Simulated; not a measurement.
The calculation used an electronic-structure code, DFT r2SCAN, scalar-relativistic, plane waves, PAW.

Structure of NaSbSe₂:

```
Na Sb Se
1.0
     4.15322    0.00000    0.00000
     0.00000    4.15322    0.00000
     0.00000    0.00000    5.65408
Na Sb Se
1 1 2
Cartesian
  0.0000 0.0000 0.0000
  2.0766 2.0766 2.8270
  0.0000 0.0000 2.8270
  2.0766 2.0766 0.0000
```

Cutoff 500 eV; k points 10×10×8 on the computed 4-atom cell (Γ-centred); Gaussian smearing, width 0.10 eV; no spin polarisation.

Levels along Γ–X–M–Γ–Z–R–A–Z | X–R | M–A, in eV from the Fermi level, sorted by energy at each point. Points in fractions of the primitive reciprocal vectors: Γ (0.000 0.000 0.000), X (0.000 0.500 0.000), M (0.500 0.500 0.000), Z (0.000 0.000 0.500), R (0.000 0.500 0.500), A (0.500 0.500 0.500).
| point | k (1/Å, with 2π) | band 26 | band 27 | band 28 | band 29 | band 30 | band 31 | band 32 |
| --- | --- | --- | --- | --- | --- | --- | --- | --- |
| Γ | 0.000 | -1.18 | -0.37 | -0.37 | 3.81 | 4.26 | 4.26 | 4.67 |
| - | 0.108 | -1.22 | -0.49 | -0.38 | 3.85 | 3.99 | 4.15 | 4.83 |
| - | 0.216 | -1.34 | -0.78 | -0.40 | 3.38 | 3.43 | 4.46 | 5.25 |
| - | 0.324 | -1.53 | -1.10 | -0.45 | 2.65 | 2.75 | 5.06 | 5.85 |
| - | 0.432 | -1.76 | -1.29 | -0.56 | 1.99 | 2.02 | 5.71 | 5.71 |
| - | 0.540 | -1.99 | -1.20 | -0.78 | 1.30 | 1.48 | 5.64 | 6.26 |
| - | 0.648 | -2.18 | -1.09 | -0.86 | 0.67 | 1.18 | 5.63 | 6.68 |
| X | 0.756 | -2.03 | -1.31 | -0.61 | 0.33 | 1.08 | 5.63 | 6.85 |
| - | 0.865 | -2.00 | -1.90 | -0.39 | 0.71 | 1.40 | 5.61 | 6.83 |
| - | 0.973 | -2.18 | -1.94 | -0.46 | 1.56 | 2.22 | 5.53 | 6.25 |
| - | 1.081 | -2.10 | -1.85 | -0.74 | 2.60 | 3.21 | 5.31 | 5.63 |
| - | 1.189 | -2.01 | -1.75 | -1.05 | 3.67 | 4.17 | 4.96 | 5.08 |
| - | 1.297 | -1.93 | -1.65 | -1.32 | 4.60 | 4.64 | 4.65 | 4.97 |
| - | 1.405 | -1.86 | -1.58 | -1.50 | 4.36 | 4.37 | 5.38 | 5.49 |
| M | 1.513 | -1.84 | -1.56 | -1.56 | 4.28 | 4.28 | 5.45 | 5.68 |
| - | 1.666 | -1.88 | -1.53 | -1.51 | 4.36 | 4.55 | 4.93 | 5.56 |
| - | 1.819 | -1.93 | -1.43 | -1.37 | 3.37 | 4.60 | 5.25 | 5.25 |
| - | 1.971 | -1.87 | -1.22 | -1.16 | 1.73 | 4.87 | 5.01 | 5.87 |
| - | 2.124 | -1.70 | -1.12 | -0.90 | 0.86 | 4.51 | 5.56 | 6.02 |
| - | 2.277 | -1.46 | -0.95 | -0.64 | 1.84 | 4.22 | 5.20 | 5.67 |
| - | 2.430 | -1.26 | -0.54 | -0.45 | 3.40 | 3.97 | 4.44 | 4.96 |
| Γ | 2.583 | -1.18 | -0.37 | -0.37 | 3.81 | 4.26 | 4.26 | 4.67 |
| - | 2.662 | -1.19 | -0.39 | -0.39 | 3.82 | 4.23 | 4.23 | 4.73 |
| - | 2.741 | -1.21 | -0.43 | -0.43 | 3.87 | 4.17 | 4.17 | 4.90 |
| - | 2.821 | -1.21 | -0.49 | -0.49 | 3.94 | 4.09 | 4.09 | 4.38 |
| - | 2.900 | -1.14 | -0.57 | -0.57 | 3.45 | 4.02 | 4.02 | 4.02 |
| - | 2.979 | -0.96 | -0.63 | -0.63 | 2.55 | 3.96 | 3.96 | 4.11 |
| - | 3.059 | -0.68 | -0.68 | -0.65 | 1.80 | 3.92 | 3.92 | 4.18 |
| Z | 3.138 | -0.69 | -0.69 | -0.45 | 1.46 | 3.91 | 3.91 | 4.21 |
| - | 3.246 | -0.77 | -0.69 | -0.43 | 1.45 | 3.65 | 3.65 | 4.43 |
| - | 3.354 | -0.94 | -0.66 | -0.38 | 1.39 | 3.02 | 3.12 | 4.92 |
| - | 3.462 | -1.07 | -0.63 | -0.30 | 1.25 | 2.24 | 2.47 | 5.66 |
| - | 3.571 | -1.09 | -0.60 | -0.24 | 1.02 | 1.45 | 1.82 | 5.92 |
| - | 3.679 | -1.00 | -0.57 | -0.23 | 0.71 | 0.74 | 1.25 | 5.88 |
| - | 3.787 | -0.85 | -0.55 | -0.31 | 0.12 | 0.48 | 0.88 | 5.88 |
| R | 3.895 | -0.78 | -0.54 | -0.39 | -0.12 | 0.37 | 0.76 | 5.88 |
| - | 4.003 | -0.80 | -0.65 | -0.22 | 0.16 | 0.40 | 1.27 | 6.04 |
| - | 4.111 | -0.94 | -0.89 | -0.26 | 0.48 | 1.17 | 2.21 | 6.46 |
| - | 4.219 | -1.29 | -1.04 | -0.23 | 0.59 | 2.26 | 3.20 | 6.94 |
| - | 4.327 | -1.64 | -1.26 | -0.18 | 0.70 | 3.34 | 4.08 | 6.89 |
| - | 4.435 | -1.91 | -1.52 | -0.13 | 0.80 | 4.30 | 4.75 | 6.85 |
| - | 4.543 | -2.09 | -1.82 | -0.10 | 0.88 | 5.00 | 5.14 | 6.95 |
| A | 4.651 | -2.15 | -2.14 | -0.08 | 0.90 | 5.26 | 5.26 | 7.11 |
| - | 4.804 | -2.10 | -1.66 | -0.11 | 0.85 | 4.64 | 5.16 | 6.94 |
| - | 4.957 | -1.94 | -1.20 | -0.19 | 0.76 | 3.20 | 4.89 | 7.03 |
| - | 5.109 | -1.69 | -0.90 | -0.29 | 0.79 | 1.59 | 4.53 | 7.34 |
| - | 5.262 | -1.37 | -0.81 | -0.05 | 0.30 | 1.02 | 4.19 | 6.95 |
| - | 5.415 | -1.05 | -0.79 | -0.24 | 1.29 | 1.38 | 3.93 | 5.62 |
| - | 5.568 | -0.79 | -0.73 | -0.41 | 1.43 | 3.05 | 3.84 | 4.66 |
| Z | 5.721 | -0.69 | -0.69 | -0.45 | 1.46 | 3.91 | 3.91 | 4.21 |
| X | 5.721 | -2.03 | -1.31 | -0.61 | 0.33 | 1.08 | 5.63 | 6.85 |
| - | 5.800 | -2.03 | -1.29 | -0.60 | 0.32 | 1.04 | 5.39 | 6.88 |
| - | 5.880 | -1.89 | -1.23 | -0.59 | 0.27 | 0.91 | 4.81 | 6.79 |
| - | 5.959 | -1.64 | -1.13 | -0.55 | 0.18 | 0.72 | 4.04 | 6.54 |
| - | 6.038 | -1.38 | -0.99 | -0.48 | 0.06 | 0.49 | 3.16 | 6.27 |
| - | 6.118 | -1.13 | -0.82 | -0.34 | -0.10 | 0.24 | 2.25 | 6.05 |
| - | 6.197 | -0.90 | -0.64 | -0.28 | -0.04 | 0.00 | 1.37 | 5.92 |
| R | 6.277 | -0.78 | -0.54 | -0.39 | -0.12 | 0.37 | 0.76 | 5.88 |
| M | 6.277 | -1.84 | -1.56 | -1.56 | 4.28 | 4.28 | 5.45 | 5.68 |
| - | 6.356 | -1.86 | -1.59 | -1.59 | 4.34 | 4.34 | 5.51 | 5.69 |
| - | 6.435 | -1.90 | -1.68 | -1.68 | 4.53 | 4.53 | 5.43 | 5.70 |
| - | 6.515 | -1.96 | -1.80 | -1.80 | 4.53 | 4.79 | 4.79 | 5.86 |
| - | 6.594 | -2.03 | -1.93 | -1.93 | 3.53 | 5.02 | 5.02 | 6.10 |
| - | 6.673 | -2.05 | -2.05 | -1.52 | 2.51 | 5.17 | 5.17 | 6.47 |
| - | 6.753 | -2.13 | -2.12 | -0.67 | 1.53 | 5.24 | 5.24 | 6.89 |
| A | 6.832 | -2.15 | -2.14 | -0.08 | 0.90 | 5.26 | 5.26 | 7.11 |

Spin-orbit coupling is left out, which matters for the bands of heavy elements.

Cost: 1 run of about 2.5 core-minutes, on Arm Neoverse V2 (shared hosts).